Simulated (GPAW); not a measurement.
Input of a GPAW 26.7.0 run:

Contents of run.py:

```python
from ase import Atoms
from ase.dft.bandgap import bandgap
from ase.io import write
from ase.units import Bohr, GPa
from gpaw import GPAW, PW
from gpaw.elf import elf_from_dft_calculation

atoms = Atoms(['Ti', 'H', 'H'],
              cell=[[-1.5965, 1.5965, 2.1335],
                    [1.5965, -1.5965, 2.1335],
                    [1.5965, 1.5965, -2.1335]],
              scaled_positions=[[0.0, 0.0, 0.0],
                                [0.25, 0.75, 0.5],
                                [0.75, 0.25, 0.5]],
              pbc=True)

calc = GPAW(mode=PW(600),
            xc='PBE',
            kpts={'size': (12, 12, 12), 'gamma': True},
            occupations={'name': 'fermi-dirac', 'width': 0.05},
            nbands=18,
            convergence={'density': 1e-05, 'energy': 1e-05},
            maxiter=150,
            txt='gpaw.txt')
atoms.calc = calc
energy = atoms.get_potential_energy()
forces = atoms.get_forces()
stress = atoms.get_stress()
calc.write('gs.gpw')
write('result.traj', atoms)
print(f'Energy: {energy:.6f} eV')
print('Forces (eV/A):')
print(forces.round(4))
print('Stress (GPa):', (stress / GPa).round(3))
print('Fermi level:', round(calc.get_fermi_level(), 4), 'eV')
print(f'Gap: {bandgap(calc)[0]:.4f} eV, direct: {bandgap(calc, direct=True)[0]:.4f} eV')

# fields on the real-space grid
write('density.cube', atoms, data=calc.get_pseudo_density() * Bohr**3)
write('potential.cube', atoms, data=calc.get_electrostatic_potential())
write('elf.cube', atoms, data=elf_from_dft_calculation(calc).data)
```

Potentials or basis: GPAW PAW data sets (gpaw-data 1.2.1), pw.

Command:

```console
$ OMP_NUM_THREADS=1 python run.py
```

Predict the band gap on the k mesh.

none (metal or under the smearing width).

Estimate the pressure.

-1.3 GPa.

Stress tensor (GPa, compression positive):
```
-1.27  0.00  0.00
 0.00 -1.27  0.00
 0.00  0.00 -1.52
```

Cost: a run of the PBE single point behind this (3 atoms in its input) took 40 s on one thread of Intel Xeon 6975P-C (Granite Rapids). The host was shared, so the time is rough.
